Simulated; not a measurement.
One run on NdAl (Pm-3m): spin–orbit coupling, moments along [001]

Computed with DFT, PBE, PAW with the program's default frozen-core files, fully relativistic files with spin-orbit coupling.

Command: `dft run input.yaml --threads 2 --pin off --max-ram 4096MiB --backend cpu --events-out ev --progress --plain --runs-dir out`

```yaml
crystal:
  lattice:
    - [3.73, 0.0, 0.0]
    - [0.0, 3.73, 0.0]
    - [0.0, 0.0, 3.73]
  atoms:
    - { symbol: Nd, position: [0.5, 0.5, 0.5], spin: 3.3, spin_axis: [0.0, 0.0, 1.0] }
    - { symbol: Al, position: [0.0, 0.0, 0.0] }
magnetization:
  noncollinear: true
  spin_orbit: true
kpoints:
  mp_grid: { grid: [8, 8, 8] }
scf:
  occupations: { method: fermi_dirac, width: 0.025 }
  convergence: { dr2_threshold: 1.0e-09 }
  max_iter: 120
hamiltonian:
  xc: pbe
  pseudopotentials: { kind: paw_fr }
output:
  eigenvalues: false
  hubbard: { sites: [{ species: Nd, l: f }] }
```

Log:

```
settings of this run that can trade accuracy for cost: output.eigenvalues: false. Do not mix this run's numbers with those of runs without the same settings; the input reference describes each key
Nd: projections on atomic orbitals take those of the free atom [Kr 4d10] 4f4 5s2 5p6 5d0 6s2, of charge +0.00 (hamiltonian.pseudopotentials.projection_atoms); the dataset's partial waves leave at most 1.0e-3 of an orbital's norm unspanned inside its sphere
band count auto-derived: 34 (N_el = 17.0; filled up to band 17; 26 by the electrons, moments and atoms)
Engine: dft
Pseudopotentials: kind: paw_fr
Pseudopotential: Nd, paw_fr, valence charge 14, recommended cutoff 420 eV (normal), Nd.paw#standard-fr
Pseudopotential: Al, paw_fr, valence charge 3, recommended cutoff 420 eV (normal), Al.paw#standard-fr
Functional definition: PBE
  parameter kappa = 0.804
  parameter beta = 0.06672455060314922
  exchange = pbe_x(kappa = kappa, mu = beta*pi^2/3)
  correlation = pbe_c(beta = beta)
Crystal: 2 atoms, lattice volume = 51.895 Å³
Basis set: ecut = 420 eV, 1021 PW (Γ)
Bands: 34, of which v1, the nominal top of the filled ones, is band 17 counted from 1 (16 counted from 0)
Symmetry: 8 space group operations + 8 with time reversal
Magnetic group: BNS 123.345 (UNI 1005), of the structure as read, at distance tolerance 3.7e-5 Å
k-points: 75 of 512 (time reversal used)
Projection manifold: j_resolved (fully-relativistic pseudo-atomic orbitals)
Non-local potential: Nd, projectors of the file, l = 0: 3, l = 1: 4, l = 2: 4, l = 3: 6
Non-local potential: Al, projectors of the file, l = 0: 2, l = 1: 4, l = 2: 2
PAW form: soft (Blöchl's): semilocal exchange-correlation on the pseudo side does not see the compensation charge
PAW one-centre angular grid: Nd, 590 points (default); XC on 64 Gauss nodes
PAW one-centre angular grid: Al, 110 points (default); XC on 64 Gauss nodes
Initial density: superposition of atomic densities (chi_scale 0.1, normalization cell)
Starting moments: Σ|m| = 3.3 μB on 1 of 2 sites
Initial wavefunctions: pseudopotential atomic-orbital guess
Functional: x = pbe(κ = 0.804, μ = 0.2195149727645171), c = pbe(β = 0.06672455060314922)
iter 1 solved again at ethr=2.82e-3 eV; its pass at ethr=3.10e-3 eV (dr2=4.80e-1 eV) is discarded
SCF iter   1: F=—  HF=-7875.187208 eV  |F-HF|=—  |Δ(HF+E_count)|=         —  Δρ=2.16e-1  dr2=1.93e-1  dr2_m=5.58e0  ethr=2.82e-3  |M|=3.38e0 ∫|m|=3.40e0 μB  |m|>n=0.0e0 m-floor=0.0e0 τ_xc=0.0e0 mc-row=0.0e0  β_m=0.30  ⟨swp⟩=2.1  Hψ=16042  notcnv=0  defer=1
Mixer restart at iter 1: flushing history
preconditioner: auto → none  [metal: Δε(μ)=0.002 eV  Ē_g=7.622 eV  σ=0.025 eV  W_gap=0.02  n_scr=6 (ndim 8)  ℏωp=18.6 eV  f_vac=0.000  D(μ)=13.31/eV (n_scr^D=256)  sad-step TF]
SCF iter   2: F=—  HF=-7875.727189 eV  |F-HF|=—  |Δ(HF+E_count)|=   5.40e-1  Δρ=1.62e-1  dr2=8.09e-2  dr2_m=3.13e0  ethr=1.14e-3  |M|=3.39e0 ∫|m|=3.42e0 μB  |m|>n=0.0e0 m-floor=0.0e0 τ_xc=1.9e-3 mc-row=0.0e0  β_m=0.65  ⟨swp⟩=2.1  Hψ=4178  notcnv=0  defer=9
[...]
SCF 1 converged in 23 iterations: F = -7876.320224 eV  dr2 = 1.84e-11
  greatest PAW one-centre occupation: 0.983 electrons in one spin orbital (limit 2), on the Nd atom at site 0 (counted from 0), in its partial waves of l = 0
Symmetry: 4 space group operations + 4 with time reversal
k-points: 125 of 512 (time reversal used)
Projection manifold: j_resolved (fully-relativistic pseudo-atomic orbitals)
[...]
iteration 7: the lowest order of the open f orbitals that was found in this iteration's bands is taken; the next order that was found lies 3 meV over it there
[...]
SCF iter  22: F=—  HF=-7876.326326 eV  |F-HF|=—  |Δ(HF+E_count)|=   1.42e-7  Δρ=3.85e-5  dr2=7.47e-7  dr2_m=1.76e-7  ethr=8.96e-10  |M|=3.36e0 ∫|m|=3.39e0 μB  |m|>n=0.0e0 m-floor=0.0e0 τ_xc=1.7e-2 mc-row=0.0e0  β_m=0.85  ⟨swp⟩=2.3  Hψ=4965  notcnv=0  defer=671  recentre
SCF iter  23: F=—  HF=-7876.326326 eV  |F-HF|=—  |Δ(HF+E_count)|=   2.04e-8  Δρ=1.81e-6  dr2=2.54e-9  dr2_m=2.92e-10  ethr=8.96e-10  |M|=3.36e0 ∫|m|=3.39e0 μB  |m|>n=0.0e0 m-floor=0.0e0 τ_xc=1.7e-2 mc-row=0.0e0  β_m=0.81  ⟨swp⟩=2.5  Hψ=5350  notcnv=0  defer=671
SCF iter  24: F=—  HF=-7876.326326 eV  |F-HF|=—  |Δ(HF+E_count)|=   2.97e-9  Δρ=4.80e-6  dr2=1.26e-8  dr2_m=2.77e-9  ethr=1.49e-11  |M|=3.36e0 ∫|m|=3.39e0 μB  |m|>n=0.0e0 m-floor=0.0e0 τ_xc=1.7e-2 mc-row=0.0e0  β_m=0.81  ⟨swp⟩=2.4  Hψ=5838  notcnv=0  defer=671
SCF iter  25: F=—  HF=-7876.326326 eV  |F-HF|=—  |Δ(HF+E_count)|=  5.55e-10  Δρ=2.14e-6  dr2=1.60e-9  dr2_m=5.53e-10  ethr=1.49e-11  |M|=3.36e0 ∫|m|=3.39e0 μB  |m|>n=0.0e0 m-floor=0.0e0 τ_xc=1.7e-2 mc-row=0.0e0  β_m=0.68  ⟨swp⟩=2.7  Hψ=5659  notcnv=0  defer=671
SCF iter  26: F=-7876.326326 eV  HF=-7876.326326 eV  |F-HF|=5.37e-11  |Δ(HF+E_count)|=  5.28e-10  Δρ=7.02e-7  dr2=1.46e-10  dr2_m=6.22e-11  ethr=5.88e-12  |M|=3.36e0 ∫|m|=3.39e0 μB  |m|>n=0.0e0 m-floor=0.0e0 τ_xc=1.7e-2 mc-row=0.0e0  ⟨swp⟩=2.1  Hψ=6926  notcnv=0
SCF 2 converged in 26 iterations: F = -7876.326326 eV  dr2 = 1.46e-10
SCF converged after 26 iterations
Magnetization: |M| = 3.3551 μB,  M = (+0.0000, +0.0000, +3.3551) μB
Absolute magnetization: 3.4065 μB (∫|m|, with the PAW one-centre terms)
  site 0: m = (+0.0000, +0.0000, +3.1981) μB, |m| = 3.1981 μB  (R = 1.33 Å)
  site 1: m = (-0.0000, -0.0000, -0.0041) μB, |m| = 0.0041 μB  (R = 1.33 Å)
Free energy (F): -7876.326326 eV
Harris-Foulkes:  -7876.326326 eV  (|F-HF|=5.37e-11)
Internal energy: -7876.314306 eV  (E = F + TS)
E sigma→0 (E₀):  -7876.320316 eV
Entropy (-TS):   -0.012020 eV (-6.010 meV/atom)
Fermi energy:    10.119780 eV
--- Per-component energies (eV) ---
  E_band       = -25.020686
  E_kinetic    = 380.342694
  E_local      = -881.484761  (includes V_loc(G=0)·N_el)
  E_nonlocal   = 60.053981
  E_hartree    = 358.534379
  E_xc         = -262.678868
  E_vxc        = -269.450817  (∫ρ·V_xc dr)
  E_paw        = -6278.334567  (= ΣΔE_a)
  E_vpaw       = -31.550959  (= ΣTr[D̂ρ^β])
  E_aug_tail   = -0.000002  (compensation charges beyond the density's cutoff)
  E_ewald      = -1252.747161
  E_smearing   = -0.012020  (= −TS)
  E_closure    = 0.000000  (closes the sum)
  Σ components = -7876.326326   (vs F -7876.326326, Δ=0.00e0)
--- Occupation matrices: 1 shell (Löwdin-built; ε = 2.00e-2, provisional) ---
  Nd0 f_4F: site group Oh (m-3m)
  Nd0 f_4F spinor Tr n = 3.4933  λ = 0.005 0.005 0.006 0.011 0.023 0.024 0.024 0.059 0.080 0.092 0.243 0.963 0.978 0.979  [7× z3 0.15 (T1u 0.43) G3/2u(0.57) | yz2 0.69 (T2u 0.98) G3/2u(0.64) | 2× z(x2-y2) 0.47 (T2u 0.87) G3/2u(0.66) | y(3x2-y2) 0.50 (T1u 0.83) G3/2u(0.52) | 3× xyz 0.32 (T1u 0.63) G3/2u(0.52)]
  Tr n, λ and their labels are of the run-group-symmetrised matrices; stabiliser: 8 of 96 elements of G0×{1,Θ} (closed), max defect 6.6e-16 at τ = 4.2e-3
settings of this run that can trade accuracy for cost: output.eigenvalues: false. Do not mix this run's numbers with those of runs without the same settings; the input reference describes each key
```

Site moments (μB): Nd1 (0.00, 0.00, 3.20); Al2 (0.00, 0.00, 0.00). Cell moment 3.36 μB.

Without U a semilocal functional puts the f levels too near the Fermi level, which can change moments and the order of magnetic states; site and cell moments are spin moments. With open f shells a run can end in a state that isn't the lowest. The state reached may lie above the lowest one, so it isn't offered as the ground state. None of this fixes the real material's magnetic order: only patterns that fit the cell were computed, at zero temperature, with a functional that can overstate moments.

It took 2.6 min on 2 threads of Arm Neoverse V2, with other jobs on the host, peak memory 0.71 GiB.
